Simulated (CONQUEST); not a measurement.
The system is LiHg.

```
Hg Li
1.0
     3.28700    0.00000    0.00000
     0.00000    3.28700    0.00000
     0.00000    0.00000    3.28700
Hg Li
1 1
Direct
  0.51465 0.50793 0.49005
  0.98433 0.99855 0.01554
```

The cell isn't the ideal one: atoms moved at random, drawn with an rms of 0.05 Å.

Base run:

```yaml
Program: CONQUEST 1.3
Functional: PBE
Potentials_or_basis: PseudoDojo NC PBE, SZP, grid cutoff 120 Ha
k_mesh: 8 × 8 × 8
Occupations: fermi-dirac, width 0.05 eV
Spin: no spin polarisation
```

Its results: band gap on the k mesh none (metal or under the smearing width); pressure 4.0 GPa; largest force 0.290 eV/Å.

Problem. The run is repeated on the same cell with these changes: potentials or basis from PseudoDojo NC PBE, SZP, grid cutoff 120 Ha to PseudoDojo NC PBE, SZ, grid cutoff 120 Ha. What comes out?

Solution. Band gap on the k mesh none (metal or under the smearing width); pressure 20.3 GPa; largest force 0.335 eV/Å.

Caveats: the atomic basis is small; the basis of atomic orbitals isn't converged, which shifts pressures, moduli and gaps.

Run times: of two timed runs behind this (PBE single point), the shorter took 12 s of wall time and the longer 30 s, on one thread of Intel Xeon Platinum 8488C (Sapphire Rapids). Launch command: `OMP_NUM_THREADS=1 Conquest`. The hosts were shared, so the times are rough.
